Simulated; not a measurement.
## Equation of state of Cs2O

```cif
data_structure
_symmetry_space_group_name_H-M 'R-3m:H'
_symmetry_Int_Tables_number 166
_cell_length_a 4.2560
_cell_length_b 4.2560
_cell_length_c 18.9900
_cell_angle_alpha 90.000
_cell_angle_beta 90.000
_cell_angle_gamma 120.000
_cell_volume 297.89
loop_
_atom_site_label
_atom_site_type_symbol
_atom_site_symmetry_multiplicity
_atom_site_Wyckoff_symbol
_atom_site_fract_x
_atom_site_fract_y
_atom_site_fract_z
_atom_site_occupancy
Cs1 Cs 6 c 0.00000 0.00000 0.25600 1
O1 O 3 a 0.00000 0.00000 0.00000 1
```

The runs use the primitive cell with vectors (2.128, 1.229, 6.330), (-2.128, 1.229, 6.330), (0.000, -2.457, 6.330) Å, to which the k mesh refers.

The cell is COD entry 9009127, as deposited and not checked against the literature; nothing was relaxed.

No spin–orbit coupling, which matters for the heavy atoms here.

Levels of theory: DFT, LDA, all-electron LAPW, scalar-relativistic; DFT, LDA, PAW with the program's default frozen-core files, scalar-relativistic.

For LAPW: a Γ-centred 8×8×8 k mesh, Fermi–Dirac smearing of 0.03 eV, basis error target 1 meV/atom, no spin polarisation. PAW takes a cutoff of 420 eV at this cell (files made with PBE, cores remade for this functional). The runs share mesh, smearing and spin set-up. Plane-wave (PAW) pressures include the program's estimate of the Pulay term.

The cell above is scaled evenly, with fractional coordinates and shape held.

```
V/V(cell)  V (Å³/atom)  P, LAPW (GPa)  P, PAW (GPa)  gap on the k mesh, LAPW (eV)  free energy over the lowest listed, PAW (meV/atom)
   0.9400       31.113          -0.81         -0.83                          1.14                                                 0.0
   0.9600       31.775              ?             ?                             ?                                                   ?
   0.9800       32.437          -1.76         -1.77                          1.01                                                10.9
   0.9900       32.768          -1.96         -1.97                          0.98                                                14.8
   1.0000       33.099          -2.15         -2.16                          0.95                                                19.1
   1.0100       33.430          -2.33         -2.34                          0.92                                                23.7
   1.0200       33.761          -2.49         -2.50                          0.89                                                28.7
   1.0400       34.423          -2.79         -2.79                          0.83                                                39.6
   1.0600       35.085          -3.04         -3.05                          0.78                                                51.7
```

(1) Fill in the row V/V(cell) = 0.9600.

Results:

(1) P, LAPW (GPa) = -1.32, P, PAW (GPa) = -1.33, gap on the k mesh, LAPW (eV) = 1.07, free energy over the lowest listed, PAW (meV/atom) = 4.5.

Time and hardware: 18 timed runs behind this (inputs of 3 atoms) took 7.4 s to 1.7 min of wall time each (median 36 s), on one thread of various Arm Neoverse and Intel Xeon processors. Launch command: `dft run input.yaml --threads 1 --pin off --max-ram 4096MiB --backend cpu --events-out ev --progress --plain --runs-dir out`. The hosts were shared, so the times are rough. The program was a development build.
